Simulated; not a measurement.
A run of the program:

The input input.yaml:

```yaml
crystal:
  lattice:
    - [3.318, 0.0, 0.0]
    - [0.0, 3.318, 0.0]
    - [0.0, 0.0, 3.318]
  atoms:
    - { symbol: Ir, position: [0.0, 0.0, 0.0] }
    - { symbol: Zr, position: [0.5, 0.5, 0.5] }
kpoints:
  mp_grid: { grid: [8, 8, 8] }
scf:
  occupations: { method: gaussian, width: 0.05 }
hamiltonian:
  xc: pbesol
  pseudopotentials: { kind: all_electron, lapw: { basis_error: 0.001 } }
output:
  forces: true
  stress: true
  eigenvalues: true
```

Potentials or basis: all-electron LAPW, scalar-relativistic.

Command:

```bash
$ dft run input.yaml --threads 1 --pin off --max-ram 3072MiB --backend cpu --events-out ev --progress --plain --runs-dir out
```

Hardware: 1 thread of Arm Neoverse V2, on a shared host.

**Question.** How long does it take, and how much memory?

**Answer.** It took 12 s on 1 thread of Arm Neoverse V2, with other jobs on the host, peak memory 0.33 GiB. Counts: scf iterations 10, plane waves 257, k points 35, bands 42.
